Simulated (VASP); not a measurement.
# Relaxation of the atoms: force threshold EDIFFG (eV/Å) in 9 materials

VASP 6.6.1, relaxation of the atoms with PBE. Wanted: energy within 1 meV/atom; two shortest distances of each atom within 0.01 Å.

For each material the setting was tightened step by step while the others stayed fixed. A value counts as enough if it and every tighter one keep the quantity within half of the tolerance of the tightest run.

In 8 of the 9 materials the two shortest distances of each atom asks for a tighter value than the energy, and in 1 both need the same.

| Material | Energy: force threshold EDIFFG (eV/Å) | Two shortest distances of each atom: force threshold EDIFFG (eV/Å) |
|---|---|---|
| NaF (P1) | -0.05 | -0.05 |
| Mg (P1) | -0.05 | -0.03 |
| MgO (P1) | ≤ -0.1 | -0.05 |
| Hf (P1) | ≤ -0.1 | -0.02 |
| Hf (slab) | ≤ -0.1 | -0.01 |
| PbS (P1) | ≤ -0.1 | -0.005 |
| FeSi (P1) | ≤ -0.1 | -0.05 |
| CuI (P1) | ≤ -0.1 | -0.02 |
| Fe (P1) | ≤ -0.1 | -0.03 |

A ≤ means that even the loosest run tried was enough; a > means that the value before the tightest run was still off, so the need isn't settled.

Space groups are those of the cells as run; some cells were distorted on purpose.

Run times: 9 timed runs behind this (PBE relaxation; inputs of 6 to 8 atoms) took 4.5 min to 1.7 h of wall time each (median 26 min), on 4 to 8 MPI ranks of various AMD EPYC and Intel Xeon processors. Launch command of the longest: `mpirun -np 8 vasp_std > vasp.out`. The hosts were shared with other jobs.
